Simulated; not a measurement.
**How much do the gradients of LiMgH14Cl3O7 depend on the method?**

Cell: a computed structure from the Materials Project (it need not be an observed phase), taken as it stands.

```xyz
26
Lattice="6.6761 0.0000 0.0000 0.2149 6.6861 0.0000 0.2197 0.2149 6.8875" Properties=species:S:1:pos:R:3 pbc="T T T"
Li    3.9927    3.8764    3.8856
Mg    1.0912    1.0624    1.0551
H     3.5648    6.2940    1.6369
H     1.8952    3.5132    6.4784
H     6.4169    1.6713    3.3779
H     1.8891    6.3437    5.6547
H     5.7101    1.7352    6.3804
H     6.3650    5.4889    1.5587
H     3.3617    0.8310    2.6399
H     2.7269    3.3009    0.7790
H     0.9499    2.6843    3.3372
H     2.5588    0.9597    5.5652
H     5.4517    2.4260    0.7867
H     1.0106    5.4522    2.4210
H     6.1342    4.8902    4.8552
H     5.0133    5.9855    4.9294
Cl    4.4488    1.5457    4.4570
Cl    4.4498    4.2724    1.5930
Cl    1.6776    4.4537    4.4244
O     2.9399    0.4878    1.8177
O     1.8909    2.8801    0.4530
O     0.5942    1.8583    2.9270
O     5.1633    5.0123    4.9268
O     1.8045    0.5527    6.0477
O     5.8914    1.6398    0.3808
O     0.5834    5.8924    1.6532
```

Atom numbers follow the list; atoms alike are taken as one site, whose name carries the number of the first.

First run. All values are calculated (DFT, PBE, plane waves and PAW, scalar-relativistic, 420 eV cutoff, Γ-centred 4×4×4 k-points, Fermi–Dirac smearing 0.02 eV), not measured.

```json
{"site": "H3", "atom": "3", "V_zz (10²¹ V/m²)": "3.46", "η": "0.14"}
{"site": "H10", "atom": "10", "V_zz (10²¹ V/m²)": "3.33", "η": "0.15"}
{"site": "H11", "atom": "11", "V_zz (10²¹ V/m²)": "3.46", "η": "0.15"}
{"site": "H15", "atom": "15", "V_zz (10²¹ V/m²)": "3.74", "η": "0.13"}
{"site": "Cl17", "atom": "17", "V_zz (10²¹ V/m²)": "-1.52", "η": "0.24"}
{"site": "Cl18", "atom": "18", "V_zz (10²¹ V/m²)": "-2.54", "η": "0.78"}
{"site": "Cl19", "atom": "19", "V_zz (10²¹ V/m²)": "-1.69", "η": "0.78"}
{"site": "O20", "atom": "20", "V_zz (10²¹ V/m²)": "-15.25", "η": "0.69"}
{"site": "O21", "atom": "21", "V_zz (10²¹ V/m²)": "-15.13", "η": "0.70"}
{"site": "O22", "atom": "22", "V_zz (10²¹ V/m²)": "-15.31", "η": "0.69"}
{"site": "O23", "atom": "23", "V_zz (10²¹ V/m²)": "-15.33", "η": "0.75"}
{"site": "O24", "atom": "24", "V_zz (10²¹ V/m²)": "-15.28", "η": "0.70"}
{"site": "O25", "atom": "25", "V_zz (10²¹ V/m²)": "-15.30", "η": "0.70"}
{"site": "O26", "atom": "26", "V_zz (10²¹ V/m²)": "-15.37", "η": "0.70"}
```

Second run. The same atoms and settings, except that the functional is r2SCAN and the cutoff is 500 eV.

Q: What does the second run give?

A: 

```csv
site,atom,V_zz,η,change of V_zz
H3,3,3.37,0.15,-0.09
H10,10,3.23,0.16,-0.10
H11,11,3.36,0.15,-0.10
H15,15,3.65,0.14,-0.09
Cl17,17,-1.32,0.29,+0.20
Cl18,18,-2.26,0.77,+0.28
Cl19,19,-1.44,0.81,+0.25
O20,20,-15.53,0.70,-0.28
O21,21,-15.41,0.71,-0.28
O22,22,-15.58,0.70,-0.27
O23,23,-15.71,0.75,-0.38
O24,24,-15.54,0.70,-0.26
O25,25,-15.58,0.71,-0.28
O26,26,-15.64,0.71,-0.27
```

The largest change of V_zz is on O23, from -15.33 to -15.71. In per cent, |V_zz| changes by -3 to -2 on H, -15 to -11 on Cl, +2 on O (all sites that start above 0.5). The table leaves out 12 of the 26 sites, with |V_zz| up to 3.70; their tensors move by 0.10 at most along any direction. The statements above cover all sites.

With these PAW files V_zz is typically within 2 to 3 % of all-electron values, but misses above 10 % occur on Li. The lattice is static: at room temperature water may turn and average the couplings of its hydrogen.
For the first run: The largest force is 0.3 eV/Å, so the atoms aren't at the calculated equilibrium and relaxing them would move these values.
For the second run: The largest force is 0.7 eV/Å, so the atoms aren't at the calculated equilibrium and relaxing them would move these values.

Of two timed runs behind this (inputs of 26 atoms), the shorter took 50 s of wall time and the longer 92 s, on one thread of Intel Xeon 6975P-C (Granite Rapids). Launch command: `dft run input.yaml --threads 1 --pin off --max-ram 2560MiB --backend cpu --events-out ev --progress --plain --runs-dir out`. The hosts were shared with other jobs. The program was a development build.
